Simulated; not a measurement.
**ZrO2: pressure against volume**

An exercise on one series of results from a longer session: the logs are not shown, and one member is left open.

Computed with an electronic-structure code (DFT PBE, scalar-relativistic, unless a step's input says otherwise).

### The structure to begin with

The structure is tetragonal, space group P4_2/nmc (No. 137). The conventional cell has a = 3.596 Å, b = 3.596 Å, c = 5.177 Å, α = 90.00°, β = 90.00°, γ = 90.00°. Zr (site symmetry -4m2) is surrounded by 8 O at 2.08 to 2.37 Å. Around O (site symmetry 2mm) lie 4 Zr at 2.08 to 2.37 Å.

Coordinates:

```
CELL_PARAMETERS angstrom
3.59610 0.00000 0.00000
0.00000 3.59610 0.00000
0.00000 0.00000 5.17700
ATOMIC_POSITIONS crystal
Zr 0.00000 0.00000 0.00000
Zr 0.50000 0.50000 0.50000
O 0.00000 0.50000 0.20300
O 0.00000 0.50000 0.70300
O 0.50000 0.00000 0.29700
O 0.50000 0.00000 0.79700
```

Atoms are numbered in the order of the input: Zr1, Zr2, O3, O4, O5, O6.

The first run:

input.yaml reads:

```yaml
crystal:
  lattice:
    - [3.5226896056, 0.0, 0.0]
    - [0.0, 3.5226896056, 0.0]
    - [0.0, 0.0, 5.0713172848]
  atoms:
    - { symbol: Zr, position: [0.0, 0.0, 0.0] }
    - { symbol: Zr, position: [0.5, 0.5, 0.5] }
    - { symbol: O, position: [0.0, 0.5, 0.203] }
    - { symbol: O, position: [0.0, 0.5, 0.703] }
    - { symbol: O, position: [0.5, 0.0, 0.297] }
    - { symbol: O, position: [0.5, 0.0, 0.797] }
kpoints:
  mp_grid: { grid: [6, 6, 4] }
  band_path:
    path:
      - [0.0, 0.0, 0.0]
      - [0.0, 0.5, 0.0]
      - [0.5, 0.5, 0.0]
      - [0.0, 0.0, 0.0]
      - [0.0, 0.0, 0.5]
      - [0.0, 0.5, 0.5]
      - [0.5, 0.5, 0.5]
      - [0.0, 0.0, 0.5]
      - [0.0, 0.5, 0.0]
    npoints: 5
scf:
  occupations: { method: fermi_dirac, width: 0.01 }
hamiltonian:
  xc: pbe
  pseudopotentials: { kind: all_electron, lapw: { basis_error: 0.0005 } }
output:
  forces: true
  stress: true
  eigenvalues: true
```

The run is started by

```console
dft run input.yaml --threads 2 --pin off --max-ram 6144MiB --backend cpu --events-out ev --progress --plain --runs-dir out
```

Steps of the session up to this table: Volume × 0.94, LAPW; Volume × 0.94, PAW; Volume × 0.94, crystal datasets; Volume × 0.98, LAPW; Volume × 0.98, PAW; Volume × 0.98, crystal datasets; Volume × 1.01, LAPW; Volume × 1.01, PAW; Volume × 1.01, crystal datasets; Volume × 1.04, LAPW; Volume × 1.04, PAW; Volume × 1.04, crystal datasets.

One of the session's tables, all rows but one given; the rest of the session is left out.

```
          method  volume (Å³/atom)  pressure (GPa)  gap on the k mesh (eV)  largest force (eV/Å)
            LAPW            10.489           22.89                    4.20                 0.267
            LAPW            10.935           10.54                    4.08                 0.052
            LAPW            11.270            2.79                    4.00                 0.090
            LAPW            11.604           -3.86                    3.90                 0.217
             PAW            10.489           22.95                    4.20                 0.272
             PAW            10.935           10.58                    4.09                 0.056
             PAW            11.270            2.82                    4.00                 0.087
             PAW            11.604           -3.83                    3.90                 0.215
crystal datasets            10.489           22.90                    4.20                 0.267
crystal datasets            10.935               ?                       ?                     ?
crystal datasets            11.270            2.79                    4.00                 0.089
crystal datasets            11.604           -3.85                    3.90                 0.217
```

Estimate the missing values for crystal datasets, 10.935.

The run gave: pressure (GPa): 10.54; gap on the k mesh (eV): 4.09; largest force (eV/Å): 0.053.

Caveats from the session: Shape and positions are held, so a fully relaxed modulus can be lower. Warnings in the runs' records: gradients without spin orbit, crystal datasets made.

Timing: 12 timed runs behind this (inputs of 6 atoms) needed 2.6 to 45 s of wall time each (median 8.4 s), on 2 threads of Arm Neoverse V1. The hosts were shared, so the times are rough. The program was a development build.
